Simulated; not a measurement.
**FeO2: the effect of Hubbard term**

Crystal: FeO2.

```
Fe O
1.0
     1.49585    0.86363    4.92114
    -1.49585    0.86363    4.92114
     0.00000   -1.72726    4.92114
Fe O
1 2
Direct
  0.50000 0.50000 0.50000
  0.23208 0.23208 0.23208
  0.76792 0.76792 0.76792
```

The cell comes from a database or a generator and needn't be the stable form of this composition.

Alike in all runs:

| Quantity | Value |
| --- | --- |
| Program | unnamed code |
| Task | projected density of states |
| Functional | PBEsol |
| Potentials or basis | built-in PAW |
| Cutoff | 420 eV (not typed: the program's choice for these potentials) |
| k mesh | 10 × 10 × 10 |
| Occupations | fermi-dirac, width 0.05 eV |
| Spin | collinear spin, ferromagnetic start |
| Starting moments | [3.0, 0.0, 0.0] μB |
| Hubbard projectors | ortho-atomic (the default) |
| Double counting | fll (the default) |

```csv
Hubbard term,pressure (GPa),largest force (eV/Å)
none,?,?
Fe d U = 3 eV,-7.4,0.54
Fe d U = 4 eV,-5.9,0.42
Fe d U = 6 eV,-2.7,0.18
Fe d U = 8 eV,0.3,0.03
```

What does the run with Hubbard term none give?

Pressure -24.6 GPa; largest force 1.64 eV/Å.

Worked out: A straight line through the other rows of the pressure, of slope 1.55 GPa per eV, extrapolates to -12.0 GPa, against the run's -24.6. A parabola through the other rows of the largest force, of slope -0.192 eV/Å per eV there, extrapolates to 1.05 eV/Å, against the run's 1.64.

Caveats: a cell with one magnetic atom can't hold antiferromagnetic order, which such compounds often take; the PAW data sets come from PBE, with cores solved anew for the run's functional, which leaves a small shift of forces and pressure; the magnetic or orbital state may not be the lowest (some runs); semilocal functionals often make such compounds metallic where correlation or magnetic order opens a gap, which also shifts bond lengths (some runs); forces of over 1 eV/Å show positions far from the minimum, so gaps and moduli don't describe the material at rest (some runs).

Timing: 5 timed runs behind this (inputs of 3 atoms) needed 16 s to 2.6 min of wall time each (median 20 s), on 2 threads of Arm Neoverse V2. Launch command: `dft run input.yaml --threads 2 --pin off --max-ram 5632MiB --backend cpu --events-out ev --progress --plain --runs-dir out`. The hosts were shared, so the times are rough. The program was a development build.
